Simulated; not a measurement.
Al2Pt: the effect of functional

Al2Pt:

```
Pt Al
1.0
     0.00000    2.95500    2.95500
     2.95500    0.00000    2.95500
     2.95500    2.95500    0.00000
Pt Al
1 2
Direct
  0.00000 0.00000 0.00000
  0.75000 0.75000 0.75000
  0.25000 0.25000 0.25000
```

Alike in all runs:

* Program: an electronic-structure code
* Task: band structure
* Potentials or basis: all-electron LAPW, scalar-relativistic
* Cutoff: 236 eV (chosen from the basis error)
* Basis error allowed: 0.002 eV/atom
* k mesh: 8 × 8 × 8
* Occupations: fermi-dirac, width 0.05 eV
* Spin: no spin polarisation

| functional | pressure (GPa) |
| --- | --- |
| PBEsol | ? |
| LDA | -3.9 |
| r2SCAN | -0.3 |
| PBE | 2.5 |

Problem. What does the run with functional PBEsol give?

Solution. Pressure -0.9 GPa.

Time and hardware: 4 timed runs behind this (inputs of 3 atoms) took 11 to 13 s of wall time each, on 2 threads of Arm Neoverse V2. The hosts were shared, so the times are rough. The program was a development build.
